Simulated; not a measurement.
## Calculated ¹⁷O NMR of the central transition for Na3La2B3O9

Cell: a computed structure from the Materials Project (it need not be an observed phase).

```cif
data_Na3La2B3O9
_symmetry_space_group_name_H-M 'Amm2'
_symmetry_Int_Tables_number 38
_cell_length_a 5.1831
_cell_length_b 11.3865
_cell_length_c 7.3549
_cell_angle_alpha 90.000
_cell_angle_beta 90.000
_cell_angle_gamma 90.000
loop_
_atom_site_label
_atom_site_type_symbol
_atom_site_symmetry_multiplicity
_atom_site_Wyckoff_symbol
_atom_site_fract_x
_atom_site_fract_y
_atom_site_fract_z
Na1 Na 2 a 0.0000 0.0000 0.4576
Na2 Na 2 b 0.5000 0.0000 0.1291
Na3 Na 2 b 0.5000 0.0000 0.7115
La La 4 d 0.0000 0.7132 0.3301
B6 B 4 e 0.5000 0.7851 0.5067
B7 B 2 a 0.0000 0.0000 0.0580
O9 O 2 a 0.0000 0.0000 0.8677
O10 O 4 d 0.0000 0.1051 0.1503
O11 O 4 e 0.5000 0.3250 0.4247
O12 O 8 f 0.2664 0.8411 0.5418
```

One atom of each set is listed; the run and its k-mesh use a cell of 17 atoms with edges of 5.18, 6.78, 6.78 Å.

Method: Kohn–Sham DFT, PBE, plane waves and PAW, scalar-relativistic, 420 eV cutoff, Γ-centred 5×4×4 k-points, Fermi–Dirac smearing 0.02 eV.

¹⁷O has I = 5/2 and Q = -25.58 mb (Pyykkö 2018); at 14.1 T its Larmor frequency is ν₀ = 81.4 MHz. Only the quadrupole interaction is simulated: positions count from each site's isotropic chemical shift, and J coupling is left out, as are shift anisotropy and dipolar coupling, which fast spinning averages.

(1) What does the ¹⁷O spectrum (fast magic-angle spinning) show for each site?

## Answers

(1) 

```csv
site,first shell,C_Q (MHz),η,P_Q (MHz),δ_QIS (ppm),breadth (kHz)
O9,"1 B at 1.40 Å; also 2 La at 2.44 Å, 5 Na at 2.83–3.23 Å",3.13,0.80,3.45,-10.7,1.98
O10,"1 B at 1.38 Å; also 2 La at 2.46–2.66 Å, 3 Na at 2.56–2.86 Å",3.14,0.73,3.40,-10.5,1.96
O11,"1 B at 1.39 Å; also 2 Na at 2.50–2.54 Å, 2 La at 2.72 Å",2.71,0.95,3.09,-8.67,1.56
O12,"1 B at 1.39 Å; also 2 Na at 2.36–2.51 Å, 2 La at 2.54–2.60 Å",2.96,0.82,3.27,-9.68,1.78
```

δ_QIS = −(ν_Q²/30ν₀²)[I(I+1) − 3/4](1 + η²/3) × 10⁶ ppm with ν_Q = 3|C_Q|/[2I(2I−1)]; it falls as 1/B₀² in ppm, and the breadth as 1/B₀ in kHz.

The run took 49 s of wall time (49 s of CPU time) and 0.6 GiB at its peak, on 1 thread of Arm Neoverse V2 (aarch64; 8 cores open to the job, memory cap 2.5 GiB, no GPU), a shared host with a load of 0.8 a core.
